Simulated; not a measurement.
# O-17 NMR of the central transition in SiO2

Cell: a Materials Project structure (computed, not necessarily an observed phase), atoms as given.

```cif
data_SiO2
_symmetry_space_group_name_H-M 'R-3:H'
_symmetry_Int_Tables_number 148
_cell_length_a 12.4918
_cell_length_b 12.4918
_cell_length_c 7.1126
_cell_angle_alpha 90.000
_cell_angle_beta 90.000
_cell_angle_gamma 120.000
loop_
_atom_site_label
_atom_site_type_symbol
_atom_site_symmetry_multiplicity
_atom_site_Wyckoff_symbol
_atom_site_fract_x
_atom_site_fract_y
_atom_site_fract_z
Si Si 18 f 0.5853 0.6860 0.6290
O7 O 18 f 0.9604 0.6065 0.5766
O8 O 18 f 0.4386 0.1995 0.3956
```

One atom of each set is listed; the run and its k-mesh use a cell of 18 atoms with edges of 7.59, 7.59, 7.59 Å.

The numbers come from a DFT calculation (PBE, plane waves and PAW, scalar-relativistic, 420 eV cutoff, Γ-centred 4×4×4 k-points, Fermi–Dirac smearing 0.02 eV).

O-17 has I = 5/2 and Q = -25.58 mb (Pyykkö 2018); at 9.4 T its Larmor frequency is ν₀ = 54.3 MHz. Only the quadrupole interaction is simulated: positions count from each site's isotropic chemical shift, and J coupling is left out, as are shift anisotropy and dipolar coupling, which fast spinning averages.

Question: What does the O-17 spectrum (fast magic-angle spinning) show for each site?

Answer: 

| site | first shell | C_Q (MHz) | η | P_Q (MHz) | δ_QIS (ppm) | breadth (kHz) |
| --- | --- | --- | --- | --- | --- | --- |
| O7 | 2 Si at 1.61 Å, angle 149° | -5.84 | 0.14 | 5.86 | -70.0 | 8.47 |
| O8 | 2 Si at 1.61 Å, angle 146° | -5.77 | 0.18 | 5.80 | -68.5 | 8.36 |

δ_QIS = −(ν_Q²/30ν₀²)[I(I+1) − 3/4](1 + η²/3) × 10⁶ ppm with ν_Q = 3|C_Q|/[2I(2I−1)]; it falls as 1/B₀² in ppm, and the breadth as 1/B₀ in kHz.

At O7 and O8 V_zz runs parallel to the line that joins its two neighbours (within 1°) in each case.

The largest force is 0.3 eV/Å, so the atoms aren't at the calculated equilibrium and relaxing them would move these values.

Hardware: 1 thread of Intel Xeon 6975P-C (Granite Rapids) (x86_64; 16 cores open to the job, memory cap 2.5 GiB, no GPU), a shared host with a load of 0.2 a core. Wall time 13 s, CPU time 13 s, peak memory 0.67 GiB.
